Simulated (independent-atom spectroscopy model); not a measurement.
## Simulated characterisation of SbAsO₄

Density 4.923 g/cm³ (from a cell in the Crystallography Open Database); formula mass 261 g/mol; mass fractions Sb 46.7 %, As 28.7 %, O 24.6 %.

**Photoelectron survey.** Peak areas are calculated for a homogeneous solid (computed cross sections, dipole angular factors, TPP-2M paths, tabulated binding energies of the elements, no chemical shifts). The TPP-2M gap parameter is set to 0, which shortens the paths if the solid is an insulator. At this photon energy non-dipole terms are ignored and TPP-2M is extrapolated. Listed are full shells bound by more than 14 eV, with kinetic energy above 150 eV and area above 1 % of the strongest (a doublet is listed only if both partners pass the cuts on binding and kinetic energy, and then whole if its stronger partner passes 1 %); Auger lines and the 2s levels of N, O and F are left out, and shallow levels are bands in real solids.

Conditions: photon energy 2984.3 eV, 60° between source and analyser.

Peaks as binding energy (eV) (assignment, relative intensity): 32.1 (Sb 4d5/2, 9.6), 33.3 (Sb 4d3/2, 6.8), 41.7 (As 3d, 5.6), 95.6 (Sb 4p, 27.1), 141.2 (As 3p3/2, 17.8), 146.2 (As 3p1/2, 9.4), 153.2 (Sb 4s, 9.3), 204.7 (As 3s, 13.3), 528.2 (Sb 3d5/2, 63.6), 532.0 (O 1s, 55.5), 537.5 (Sb 3d3/2, 44.7), 766.4 (Sb 3p3/2, 79.2), 812.7 (Sb 3p1/2, 40.8), 940.0 (Sb 3s, 32.5), 1323.6 (As 2p3/2, 100.0), 1359.1 (As 2p1/2, 52.1), 1527.0 (As 2s, 47.6).

**Core-loss edges.** Simulated for a thin specimen: atoms × partial cross section (first Born approximation, Dirac-Hartree-Slater continuum), single scattering, no white lines or giant resonances. Listed are K, p, d and f edges from 35 to 3200 eV; where a pair is split by more than 0.35 of the window only the lower edge is given, and overlap of windows is ignored.

Conditions: 300 keV beam, collection semi-angle 20 mrad, window 100 eV.

```tsv
edge (eV)	assignment	relative intensity	cross section (b)
42	As M4,5	100.0	170000
96	Sb N2,3	14.1	24000
141	As M2,3	6.6	11200
528	Sb M4,5	6.5	11000
532	O K	3.8	1610
766	Sb M3	0.48	814
1324	As L3	0.28	471
```

**X-ray fluorescence.** Simulated primary fluorescence of a thick homogeneous sample (Sherman equation, xraylib cascade cross sections); no secondary enhancement or detector response. Only a fixed set of main lines is modelled (Kα, Kβ; from Sc Lℓ, Lη, Lα, Lβ1-4,6,15, Lγ1-3; from Gd Mα and Mβ, which are rough), and Siegbahn partners within 80 eV are merged at their weighted mean. Lines under 1 keV or 0.3 % are left out.

Conditions: 30 keV photons, incidence 90°, take-off 30° from the surface.

```csv
energy (keV),assignment,relative intensity,depth (μm)
3.604,"Sb Lα1,2",0.81,2.5
3.844,Sb Lβ1,0.49,2.9
3.915,"Sb Lβ3,4",0.54,3.0
10.532,"As Kα1,2",100.0,14
11.724,"As Kβ1,3",19.2,18
11.864,As Kβ2,0.73,18
```

The depth is the 1/e sampling depth of each line in this geometry.

**Photon attenuation.** Mixture-rule values, computed from tabulated elemental coefficients (Elam et al. 2002): photoabsorption, coherent and incoherent scattering.

```tsv
hν (keV)	μ/ρ (cm²/g)	half-value layer (mm)	photo (%)	coherent (%)	incoherent (%)
3.67	390.6	0.00360	99.0	1.0	0.0
5	502.9	0.00280	99.3	0.7	0.0
10	81.41	0.0173	97.7	2.2	0.1
40	11.47	0.123	96.3	2.6	1.1
50	6.329	0.222	94.7	3.3	2.0
59.54	3.972	0.354	92.9	3.9	3.2
140.5	0.4660	3.02	67.8	7.5	24.7
267	0.1573	8.95	31.8	6.7	61.5
534	0.08550	16.5	9.2	3.2	87.5
661.7	0.07482	18.8	6.3	2.4	91.3
```
